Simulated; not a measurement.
AlH2PbO2F3: which input changes reach the field gradients?

Cell: a COD entry, its atoms then relaxed with PBE in this cell.

```cif
data_AlH2PbO2F3
_symmetry_space_group_name_H-M 'P-1'
_symmetry_Int_Tables_number 2
_cell_length_a 5.0570
_cell_length_b 6.2700
_cell_length_c 6.8210
_cell_angle_alpha 104.460
_cell_angle_beta 90.680
_cell_angle_gamma 107.690
loop_
_atom_site_label
_atom_site_type_symbol
_atom_site_symmetry_multiplicity
_atom_site_Wyckoff_symbol
_atom_site_fract_x
_atom_site_fract_y
_atom_site_fract_z
Al Al 2 i 0.8382 0.8114 0.3270
H3 H 2 i 0.2700 0.8153 0.5298
H5 H 2 i 0.2739 0.8558 0.1433
Pb Pb 2 i 0.2023 0.3136 0.1922
O9 O 2 i 0.1006 0.8622 0.5526
O11 O 2 i 0.1000 0.8960 0.1414
F13 F 2 i 0.5701 0.7917 0.1349
F15 F 2 i 0.5564 0.7390 0.4911
F17 F 2 i 0.8070 0.5075 0.2314
```

One atom of each set is listed.

Reference run. The numbers come from a DFT calculation (PBE, plane waves and PAW, scalar-relativistic, 420 eV cutoff, Γ-centred 4×4×3 k-points, Fermi–Dirac smearing 0.02 eV).

It gives V_zz (10²¹ V/m²) Pb -16.09 (η 0.99), O9 9.31 (η 0.26), F17 6.26 (η 0.59), among others. Each of these runs changes the input as listed (caps on SCF iterations aside):

A. scf.algorithm: not typed → density_mixing
B. scf.occupations: {method: fermi_dirac, width: 0.02} → not typed

Question: How does each run end, and how far do the gradients move?

Answer: 

```
run    Pb V_zz (η)  O9 V_zz (η)  F17 V_zz (η)  largest change of a gradient tensor, all atoms                                                                                                          note
  A  -16.09 (0.99)  9.31 (0.26)   6.26 (0.59)                                            0.00                                                                                                     converged
  B              –            –             –                                               –  refused: `scf.occupations.method` is required: fixed only where the cell keeps a band gap throughout the run
```

Run A, the only one that finished, moves no gradient tensor by more than 0.01. Run B holds no occupation method.

On the reference run: Spin–orbit coupling is left out, which by the program's warning shifts gradients at and beside heavy atoms such as Pb by some per cent, and by up to a factor of two.
